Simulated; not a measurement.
# Sn7Ru3 — ¹¹⁹Sn Mössbauer parameters

Cell: a COD entry, atoms as given.

```cif
data_Sn7Ru3
_symmetry_space_group_name_H-M 'Im-3m'
_symmetry_Int_Tables_number 229
_cell_length_a 9.3532
_cell_length_b 9.3532
_cell_length_c 9.3532
_cell_angle_alpha 90.000
_cell_angle_beta 90.000
_cell_angle_gamma 90.000
loop_
_atom_site_label
_atom_site_type_symbol
_atom_site_symmetry_multiplicity
_atom_site_Wyckoff_symbol
_atom_site_fract_x
_atom_site_fract_y
_atom_site_fract_z
Sn1 Sn 12 d 0.2500 0.0000 0.5000
Sn7 Sn 16 f 0.1611 0.1611 0.1611
Ru Ru 12 e 0.3451 0.0000 0.0000
```

One atom of each set is listed; the run and its k-mesh use a cell of 20 atoms with edges of 8.10, 8.10, 8.10 Å.

Level of theory: DFT, PBE, plane waves and PAW, scalar-relativistic, 420 eV cutoff, Γ-centred 5×5×5 k-points, Fermi–Dirac smearing 0.05 eV.

Isomer shifts (against SnO₂) follow from the electron density at the nucleus, δ = α(ρ − ρ₀), with α = 0.099 mm s⁻¹ a₀³ and ρ₀ = 183191.44 a₀⁻³ from a line fitted to 8 measured compounds at this level of theory (rms miss 0.12 mm/s). ΔE_Q = ½eQV_zz(1 + η²/3)^½ with Q = -0.132 b for the 23.9 keV state.

Q: What would the ¹¹⁹Sn spectrum's parameters be?

A: 

```csv
site,atoms,first shell,ρ − ρ₀ (a₀⁻³),δ (mm/s),ΔE_Q (mm/s),η
Sn1,6,4 Ru at 2.75 Å; also 4 Sn at 3.31 Å,20.8,2.06,1.95,0.00
Sn7,8,"3 Ru at 2.74 Å, 4 Sn at 2.88–3.01 Å",18.6,1.84,-0.86,0.00
```

The shifts of Sn1, Sn7 are in the range of covalently or intermetallically bonded tin.

At this cell the principal stresses reach 5 GPa in size with PBE, which can matter for small gradients. With no gap above 0.1 eV, as in a metal, the gradients can converge slowly in k. Without spin–orbit coupling (the program notes it for Ru and Sn) the gradients can shift by some per cent, and by up to a factor of two, as the program warns.

Hardware: 1 thread of Arm Neoverse V1 (aarch64; 8 cores open to the job, memory cap 3.0 GiB, no GPU), a shared host with a load of 0.5 a core. Wall time 81 s, CPU time 82 s, peak memory 1.1 GiB.
